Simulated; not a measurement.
BPO4: do energies and stresses tell the same story?

All numbers below come from DFT PBE, scalar-relativistic, plane waves, PAW.

Plane waves to 420 eV, a k mesh through Γ of 8×8×8 on the computed 6-atom cell and Gaussian smearing (0.02 eV); no spin polarisation.

Relaxed cell: I-4, a = 4.437 Å, b = 4.437 Å, c = 6.708 Å, α = 90.00°, β = 90.00°, γ = 90.00°, 6 atoms in the primitive cell. Whether it is the stable form of this composition wasn't checked.

Energies at zero smearing and pressures from the stress tensor, at volumes with shape and atoms relaxed:
```csv
V (Å³/atom),E − E(first) (meV/atom),P (GPa)
9.685,0.00,8.53
10.015,-14.72,5.95
10.345,-24.55,3.70
10.675,-30.05,1.74
11.006,-31.73,0.00
11.336,-30.01,-1.62
11.666,-25.24,-3.03
12.106,-14.59,-4.75
```

Task: Check P = −dE/dV between neighbouring volumes, and get the bulk modulus from the pressures alone.

Result: With 1 eV/Å³ = 160.2 GPa:
| middle V (Å³/atom) | −ΔE/ΔV (GPa) | mean P (GPa) |
| --- | --- | --- |
| 9.850 | 7.143 | 7.238 |
| 10.180 | 4.768 | 4.824 |
| 10.510 | 2.670 | 2.719 |
| 10.840 | 0.815 | 0.870 |
| 11.171 | -0.834 | -0.808 |
| 11.501 | -2.313 | -2.327 |
| 11.886 | -3.878 | -3.890 |

The two differ by 0.09 GPa at most. The mean of two end pressures misses the average over a step by about ΔV² P″/12, up to 0.03 GPa here; with that taken off 0.06 GPa remains, from the finite cutoff, the mesh or the relaxation's tolerance. Around V = 11.006 Å³/atom, the two neighbours give B = −V ΔP/ΔV = 11.006 × 3.36 / 0.660 = 55.9 GPa, against B0 = 55.6 GPa from the Birch–Murnaghan fit of the energies.

Wall-clock times with 6 atoms in the input, where recorded: PBE cell relaxation, 62 s; PBE fixed-volume relaxation (7 runs), 87 s to 2.1 min each; PBE single point, 2.1 min. They ran on one thread of Arm Neoverse V1. Launch command: `dft run input.yaml --threads 1 --pin off --max-ram 2560MiB --backend cpu --events-out ev --progress --plain --runs-dir out`. The times give a sense of scale, and aren't a controlled comparison. The hosts were shared, so the times are rough. The program was a development build.
